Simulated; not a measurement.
# ZrO2 (P4_2/nmc): notebook

The runs below take ZrO2 through relaxation of cell and atoms, single point, with BLYP+D3(BJ), BLYP+D4, PBE.

All numbers are computed with an electronic-structure code; they aren't measurements. Logs are shortened: lines on timing, memory, paths and dates and some standing lists are left out, and cuts for length are marked.

## 1. Starting point

The structure is tetragonal, space group P4_2/nmc (No. 137). Conventional cell: a = 3.596 Å, b = 3.596 Å, c = 5.177 Å, α = 90.00°, β = 90.00°, γ = 90.00°. Zr (site symmetry -4m2) has 8 O at 2.08 to 2.37 Å as nearest neighbours. O (site symmetry 2mm) has 4 Zr at 2.08 to 2.37 Å as nearest neighbours.

## 2. Relaxation of cell and atoms, BLYP+D3(BJ)

File input.yaml:

```yaml
crystal:
  lattice:
    - [3.5961, 0.0, 0.0]
    - [0.0, 3.5961, 0.0]
    - [0.0, 0.0, 5.177]
  atoms:
    - { symbol: Zr, position: [0.5, 0.5, 0.5] }
    - { symbol: Zr, position: [0.0, 0.0, 0.0] }
    - { symbol: O, position: [0.5, 0.0, 0.797] }
    - { symbol: O, position: [0.5, 0.0, 0.297] }
    - { symbol: O, position: [0.0, 0.5, 0.703] }
    - { symbol: O, position: [0.0, 0.5, 0.203] }
hamiltonian:
  xc: blyp
  pseudopotentials: { kind: paw }
  dispersion: d3bj
kpoints:
  mp_grid: { grid: [7, 7, 5] }
scf:
  occupations: { method: fermi_dirac, width: 0.05 }
output:
  forces: true
  stress: true
  eigenvalues: true
relax:
  f_tol: 0.01
  max_steps: 40
  cell: { stress_tol: 0.05 }
```

Potentials or basis: built-in PAW.

Started as:

```sh
dft run input.yaml --threads 2 --pin off --max-ram 5632MiB --backend cpu --events-out ev --progress --plain --runs-dir out
```

The program printed:

```text
Warning: RAYON_NUM_THREADS=2 ignored (pool sized by the plan → 2); use --threads N
Engine: dft, aarch64-unknown-linux-gnu
Pseudopotentials: kind: paw
Pseudopotential: Zr, paw, valence charge 12, recommended cutoff 420 eV (normal), Zr.paw
Pseudopotential: O, paw, valence charge 6, recommended cutoff 420 eV (normal), O.paw
Functional definition: BLYP
  parameter beta = 0.0042
  parameter a = 0.04918
  parameter b = 0.132
  parameter c = 0.2533
  parameter d = 0.349
  exchange = b88_x(beta = beta)
  correlation = lyp_c(a = a, b = b, c = c, d = d)
Crystal: 6 atoms, lattice volume = 66.949 Å³
Basis set: ecut = 420 eV, 1297 PW (Γ), exchange–correlation on 50×50×72 points (8 copies of the dense FFT grid, shifted against one another)
Bands: 30, of which v1, the nominal top of the filled ones, is band 24 counted from 1 (23 counted from 0)
Symmetry: 16 space group operations
Space group: P42/nmc (ITA 137), of the structure as read, at distance tolerance 4.1e-5 Å
k-points: 30 of 245
Non-local potential: Zr, projectors of the file, l = 0: 3, l = 1: 2, l = 2: 2, l = 3: 2
Non-local potential: O, projectors of the file, l = 0: 2, l = 1: 2, l = 2: 1
PAW form: soft (Blöchl's): semilocal exchange-correlation on the pseudo side does not see the compensation charge
PAW frozen core: Zr, regenerated for the run's functional, and the local potential with it (the file was generated under x = pbe(κ = 0.804, μ = 0.2195149727645171), c = pbe(β = 0.06672455060314922))
PAW frozen core: O, regenerated for the run's functional, and the local potential with it (the file was generated under x = pbe(κ = 0.804, μ = 0.2195149727645171), c = pbe(β = 0.06672455060314922))
PAW one-centre angular grid: Zr, 590 points (default); XC on 64 Gauss nodes
PAW one-centre angular grid: O, 110 points (default); XC on 64 Gauss nodes
Initial density: superposition of atomic densities (neutral atoms: chi_scale 0, normalization atom), corrected by the library's trained network
Initial wavefunctions: pseudopotential atomic-orbital guess
Functional: x = b88, c = lyp
SCF iter   1: F=—  HF=-10685.150527 eV  |F-HF|=—  |Δ(HF+E_count)|=         —  Δρ=2.42e-2  dr2=2.79e-1  ethr=1.77e-3  ⟨swp⟩=5.0  Hψ=3710  notcnv=0
preconditioner: auto → Resta (q_TF=auto, 2.581 Å⁻¹)  ε∞=4.2  [insulator: Δε(μ)=4.348 eV  Ē_g=16.901 eV  σ=0.050 eV  W_gap=1.00  n_scr=20 (ndim 8)  ℏωp=30.1 eV  f_vac=0.019  D(μ)=0.00/eV (n_scr^D=0)  ε∞_Penn≈4.2]
SCF iter   2: F=—  HF=-10685.079965 eV  |F-HF|=—  |Δ(HF+E_count)|=   7.06e-2  Δρ=5.39e-3  dr2=1.64e-2  ethr=5.82e-4  ⟨swp⟩=2.0  Hψ=1655  notcnv=0  defer=60
SCF iter   3: F=—  HF=-10685.076664 eV  |F-HF|=—  |Δ(HF+E_count)|=   3.30e-3  Δρ=1.73e-3  dr2=1.25e-3  ethr=3.42e-5  ⟨swp⟩=2.0  Hψ=1310  notcnv=0  defer=60
SCF iter   4: F=—  HF=-10685.076712 eV  |F-HF|=—  |Δ(HF+E_count)|=   4.71e-5  Δρ=2.44e-4  dr2=2.93e-5  ethr=2.61e-6  ⟨swp⟩=2.0  Hψ=1552  notcnv=0  defer=60
SCF iter   5: F=—  HF=-10685.076746 eV  |F-HF|=—  |Δ(HF+E_count)|=   3.48e-5  Δρ=4.40e-5  dr2=1.10e-6  ethr=6.11e-8  ⟨swp⟩=2.2  Hψ=1321  notcnv=0  defer=60
SCF iter   6: F=—  HF=-10685.076747 eV  |F-HF|=—  |Δ(HF+E_count)|=   4.84e-7  Δρ=1.57e-5  dr2=1.31e-7  ethr=2.08e-10  ⟨swp⟩=8.7  Hψ=3979  notcnv=0
SCF iter   7: F=-10685.076747 eV  HF=-10685.076747 eV  |F-HF|=1.01e-9  |Δ(HF+E_count)|=   1.13e-7  Δρ=2.81e-6  dr2=3.15e-9  ethr=2.08e-10  ⟨swp⟩=4.3  Hψ=2883  notcnv=0
SCF 1 converged in 7 iterations: F = -10685.076747 eV  dr2 = 3.15e-9
relax step   1: F+E_penalty+E_count = -10685.07674695 eV  Δ(F+E_penalty+E_count) = +0.000e0 eV  max|allowed force component| = 6.783e-3 eV/Å  Δτ_max = 0.0000 Å  P = +3.366 GPa  Ω = 66.949 Å³  (7 SCF iters, dr2 threshold 1.00e-7 eV, accepted)
[... 12 lines left out ...]
relax step   6: F+E_penalty+E_count = -10685.09176925 eV  Δ(F+E_penalty+E_count) = -8.023e-3 eV  max|allowed force component| = 1.261e-3 eV/Å  Δτ_max = 0.0000 Å  P = +0.182 GPa  Ω = 68.210 Å³  stress off target by 2.46e-1 GPa  SCF on the basis re-selected at this cell (its energy is not comparable with the rows above)  (5 SCF iters)
[... 9 lines left out ...]
relax step   7: F+E_penalty+E_count = -10685.09139887 eV  Δ(F+E_penalty+E_count) = +3.704e-4 eV  max|allowed force component| = 1.673e-4 eV/Å  Δτ_max = 0.0017 Å  P = +0.013 GPa  Ω = 68.287 Å³  energy of the carried Pulay correction = -4.309e-4 eV  (4 SCF iters, dr2 threshold 1.52e-7 eV, accepted)
[... 9 lines left out ...]
relax step   8: F+E_penalty+E_count = -10685.09185102 eV  Δ(F+E_penalty+E_count) = -4.522e-4 eV  max|allowed force component| = 2.705e-4 eV/Å  Δτ_max = 0.0000 Å  P = +0.018 GPa  Ω = 68.287 Å³  stress off target by 2.51e-2 GPa  SCF on the basis re-selected at this cell (its energy is not comparable with the rows above)  (6 SCF iters)
basis re-selected at this cell: Δ(F+E_penalty+E_count) = -4.522e-4 eV, ΔP = +0.005 GPa vs the last step (what re-selecting the basis moved, of the pressure what is left beyond the Pulay correction that the steps carried, after the strain that the cell walked since its last selection, with what the two solves' SCF thresholds leave and, on support functions, any second-order correction that the steps lacked; it is no measure of the basis error at this ecutwfc). This SCF's stress stands 2.51e-2 GPa from its target on what of the cell is left free (relax.cell.stress_tol is 5.00e-2 GPa) and its largest allowed force component is 2.71e-4 eV/Å (relax.f_tol is 1.00e-2 eV/Å): within both
SCF converged after 6 iterations
Free energy (F): -10685.091851 eV
Harris-Foulkes:  -10685.091851 eV  (|F-HF|=1.67e-10)
Internal energy: -10685.091851 eV  (E = F + TS)
E sigma→0 (E₀):  -10685.091851 eV
Fermi energy:    13.419988 eV
--- Per-component energies (eV) ---
  E_band       = -134.641280
  E_kinetic    = 1377.331587
  E_local      = -2376.025436  (includes V_loc(G=0)·N_el)
  E_nonlocal   = 346.790879
  E_hartree    = 787.251226
  E_xc         = -616.354888
  E_vxc        = -754.332448  (∫ρ·V_xc dr)
  E_paw        = -6580.885667  (= ΣΔE_a)
  E_vpaw       = -302.918768  (= ΣTr[D̂ρ^β])
  E_aug_tail   = 0.010369  (compensation charges beyond the density's cutoff)
  E_ewald      = -3619.900866
  E_disp       = -3.481868  (pairwise vdW)
  E_core_change = 0.172813  (= ΣΔE_core)
  E_smearing   = -0.000000  (= −TS)
  E_closure    = -0.000000  (closes the sum)
  Σ components = -10685.091851   (vs F -10685.091851, Δ=0.00e0)
--- Forces (eV/Å), atoms counted from 1 ---
  atom   1  Zr     0.00000000     0.00000000    -0.00000000
  atom   2  Zr    -0.00000000     0.00000000     0.00000000
  atom   3  O      0.00000000     0.00000000     0.00027054
  atom   4  O     -0.00000000     0.00000000     0.00027054
  atom   5  O     -0.00000000     0.00000000    -0.00027054
  atom   6  O      0.00000000     0.00000000    -0.00027054
  max |Σ_I F_I| component: 6.94e-18 eV/Å
--- Stress (GPa, compression-positive) ---
        0.014428       0.000000      -0.000000
        0.000000       0.014428       0.000000
       -0.000000       0.000000       0.025134
  P = ⅓ Tr σ = 0.0180 GPa (0.180 kbar)
--- Band table (eV; the first three rows and the last of 30) ---
  k-point 0: bands = ["-36.2327", "-36.1845", "-14.7010", "-14.2018", "-14.2018", "-14.1061", "-14.0652", "-14.0652", "-6.0783", "-4.8863", "-4.3164", "-3.9905", "6.5931", "6.8247", "6.9825", "6.9825", "8.9776", "8.9776", "10.0304", "10.0304", "10.6232", "11.1766", "11.2222", "11.2222", "15.3844", "15.9109", "16.5228", "16.6014", "17.9160", "18.4257"]
[... 3 lines left out ...]
--- Relaxed structure (6 steps of the walk, 6 accepted, 2 SCFs on fresh bases) ---
  F+E_penalty+E_count = -10685.09185102 eV   max|allowed force component| = 2.705e-4 eV/Å   (the final SCF, on the basis selected at the relaxed cell)
  cell:  # Å, volume = 68.2869 Å³
    - [3.6108592177790415, 2.08543211004912e-34, 0.0]
    - [2.08543211004912e-34, 3.6108592177790415, 0.0]
    - [0.0, 0.0, 5.237408012850818]
  atoms:
    - { symbol: Zr, position: [0.49999999999999994, 0.49999999999999994, 0.5] }
    - { symbol: Zr, position: [5.5787576135351373e-36, -2.0920341050756763e-37, 0.0] }
    - { symbol: O, position: [0.49999999999999994, 2.301237515583239e-36, 0.8022197573508045] }
    - { symbol: O, position: [0.49999999999999994, -2.092034105075706e-37, 0.3022197573508044] }
    - { symbol: O, position: [-1.0320701585040008e-35, 0.49999999999999994, 0.6977802426491956] }
    - { symbol: O, position: [4.74194397150486e-36, 0.49999999999999994, 0.19778024264919564] }
```

It took 16 s on 2 threads of Arm Neoverse V1, shared host; peak memory 0.37 GiB.

What came out:

| Property | Result |
| --- | --- |
| Free energy | -10685.0919 eV |
| Relaxed volume | 11.38 Å³/atom |
| Relaxed cell | a = 3.611 Å, b = 3.611 Å, c = 5.237 Å, α = 90.00°, β = 90.00°, γ = 90.00° |
| Space group after relaxing (to 0.05 Å) | P4_2/nmc (No. 137) |
| Energy gained by relaxing | 2.5 meV/atom |
| Ionic steps | 8 |
| Pressure after relaxing | 0.0 GPa |
| Band gap on the k mesh | 4.08 eV, indirect (least direct gap 4.16 eV) |

Step by step:
| step | energy change (eV) | largest force (eV/Å) | volume (Å³) |
| --- | --- | --- | --- |
| 1 | 0.0000 | 0.0068 | 66.95 |
| 2 | -0.0035 | 0.0891 | 68.20 |
| 3 | -0.0055 | 0.0482 | 68.12 |
| 4 | -0.0069 | 0.0095 | 68.22 |
| 5 | -0.0070 | 0.0006 | 68.21 |
| 6 | -0.0150 | 0.0013 | 68.21 |
| 7 | -0.0147 | 0.0002 | 68.29 |
| 8 | -0.0151 | 0.0003 | 68.29 |

Final structure:
```
Zr O
1.0
     3.61086    0.00000    0.00000
     0.00000    3.61086    0.00000
     0.00000    0.00000    5.23741
Zr O
2 4
Direct
  0.50000 0.50000 0.50000
  0.00000 0.00000 0.00000
  0.50000 0.00000 0.80222
  0.50000 0.00000 0.30222
  0.00000 0.50000 0.69778
  0.00000 0.50000 0.19778
```

Caveat: odd divisions of the mesh miss points on the zone boundary, where band edges often lie, so the gap on the mesh can be too wide; the plane-wave basis is chosen anew once the cell has moved, so the energies of steps on either side of that aren't comparable; the pressure holds a Pulay correction of +0.9 GPa for the finite cutoff; the PAW data sets come from PBE, with cores solved anew for the run's functional, which leaves a small shift of forces and pressure.

## 3. Relaxation of cell and atoms, BLYP+D4

Edit input.yaml of step 2 so:

```diff
@@ -15,3 +15,3 @@
   pseudopotentials: { kind: paw }
-  dispersion: d3bj
+  dispersion: d4
 kpoints:
```

Potentials or basis: built-in PAW.

Started as:

```sh
dft run input.yaml --threads 2 --pin off --max-ram 5632MiB --backend cpu --events-out ev --progress --plain --runs-dir out
```

It took 20 s on 2 threads of Arm Neoverse V1, shared host; peak memory 0.37 GiB.

Results (log left out):

```
Free energy                            : -10683.8919 eV
Relaxed volume                         : 11.55 Å³/atom
Relaxed cell                           : a = 3.621 Å, b = 3.621 Å, c = 5.286 Å, α = 90.00°, β = 90.00°, γ = 90.00°
Space group after relaxing (to 0.05 Å) : P4_2/nmc (No. 137)
Energy gained by relaxing              : 7.5 meV/atom
Ionic steps                            : 9
Pressure after relaxing                : 0.0 GPa
Band gap on the k mesh                 : 4.09 eV, indirect (least direct gap 4.18 eV)
```

Step by step:
| step | energy change (eV) | largest force (eV/Å) | volume (Å³) |
| --- | --- | --- | --- |
| 1 | 0.0000 | 0.0539 | 66.95 |
| 2 | -0.0181 | 0.1629 | 68.91 |
| 3 | -0.0217 | 0.0961 | 68.93 |
| 4 | -0.0269 | 0.0656 | 68.87 |
| 5 | -0.0295 | 0.0071 | 69.07 |
| 6 | -0.0292 | 0.0000 | 69.14 |
| 7 | -0.0446 | 0.0011 | 69.14 |
| 8 | -0.0439 | 0.0004 | 69.30 |
| 9 | -0.0448 | 0.0006 | 69.30 |

Final structure:
```cif
data_structure
_symmetry_space_group_name_H-M 'P 1'
_symmetry_Int_Tables_number 1
_cell_length_a 3.6208
_cell_length_b 3.6208
_cell_length_c 5.2862
_cell_angle_alpha 90.000
_cell_angle_beta 90.000
_cell_angle_gamma 90.000
_cell_volume 69.30
loop_
_atom_site_label
_atom_site_type_symbol
_atom_site_fract_x
_atom_site_fract_y
_atom_site_fract_z
_atom_site_occupancy
Zr1 Zr 0.50000 0.50000 0.50000 1
Zr2 Zr 0.00000 0.00000 0.00000 1
O1 O 0.50000 0.00000 0.80790 1
O2 O 0.50000 0.00000 0.30790 1
O3 O 0.00000 0.50000 0.69210 1
O4 O 0.00000 0.50000 0.19210 1
```

Levels at points of the mesh, in eV from the valence-band top:
```tsv
k point	band 20	band 21	band 22	band 23	band 24	band 25	band 26	band 27	band 28	band 29
(0.00, 0.00, 0.00)	-1.32	-0.85	-0.15	-0.08	-0.08	4.09	4.63	5.17	5.47	6.61
```

Caveat: odd divisions of the mesh miss points on the zone boundary, where band edges often lie, so the gap on the mesh can be too wide; the plane-wave basis is chosen anew once the cell has moved, so the energies of steps on either side of that aren't comparable; the pressure holds a Pulay correction of +0.9 GPa for the finite cutoff; the PAW data sets come from PBE, with cores solved anew for the run's functional, which leaves a small shift of forces and pressure.

## 4. Single point, PBE

Edit input.yaml of step 3 so:

```diff
@@ -13,5 +13,4 @@
 hamiltonian:
-  xc: blyp
+  xc: pbe
   pseudopotentials: { kind: paw }
-  dispersion: d4
 kpoints:
@@ -19,3 +18,3 @@
 scf:
-  occupations: { method: fermi_dirac, width: 0.05 }
+  occupations: { method: gaussian, width: 0.015 }
 output:
@@ -24,5 +23 @@
   eigenvalues: true
-relax:
-  f_tol: 0.01
-  max_steps: 40
-  cell: { stress_tol: 0.05 }
```

Started as:

```sh
dft run input.yaml --threads 2 --pin off --max-ram 5632MiB --backend cpu --events-out ev --progress --plain --runs-dir out
```

Run time: 1.7 s. Hardware: 2 threads of Arm Neoverse V1, shared host; peak memory 0.35 GiB.

The run converged. Its results:

```
Free energy            : -10647.8043 eV
Pressure               : 5.3 GPa
Largest force          : 0.041 eV/Å
Band gap on the k mesh : 4.02 eV, indirect (least direct gap 4.13 eV)
```

Forces in eV/Å, atoms in the order of the input:
```
Zr   0.000  0.000  0.000
Zr   0.000  0.000  0.000
O    0.000  0.000  0.041
O    0.000  0.000  0.041
O    0.000  0.000 -0.041
O    0.000  0.000 -0.041
```

Stress tensor (GPa, compression positive):
```
4.96 0.00 0.00
0.00 4.96 0.00
0.00 0.00 5.90
```

Levels at points of the mesh, in eV from the valence-band top:
```csv
k point,band 20,band 21,band 22,band 23,band 24,band 25,band 26,band 27,band 28
"(0.00, 0.00, 0.00)",-1.27,-0.54,-0.11,-0.11,-0.11,4.02,4.54,5.13,5.27
```

Caveat: odd divisions of the mesh miss points on the zone boundary, where band edges often lie, so the gap on the mesh can be too wide; the pressure holds a Pulay correction of +0.7 GPa for the finite cutoff.

## 5. Summary

| task | level | cell | smearing | gap on the mesh (eV) | pressure (GPa) | relaxed volume (Å³/atom) |
| --- | --- | --- | --- | --- | --- | --- |
| relaxation of cell and atoms | BLYP+D3(BJ) | relaxed | fermi-dirac 0.05 eV | 4.08 | 0.0 | 11.38 |
| relaxation of cell and atoms | BLYP+D4 | relaxed | fermi-dirac 0.05 eV | 4.09 | 0.0 | 11.55 |
| single point | PBE | as given | gaussian 0.015 eV | 4.02 | 5.3 | - |

Alike in all rows: potentials or basis built-in PAW; no spin polarisation; k mesh 7 × 7 × 5; cutoff (eV) 420.

Caveats: odd divisions of the mesh miss points on the zone boundary, where band edges often lie, so the gap on the mesh can be too wide; the plane-wave basis is chosen anew once the cell has moved, so the energies of steps on either side of that aren't comparable (some runs); the PAW data sets come from PBE, with cores solved anew for the run's functional, which leaves a small shift of forces and pressure (some runs).

Total energies depend on the potentials used, so only differences within one code and one set of settings carry meaning.
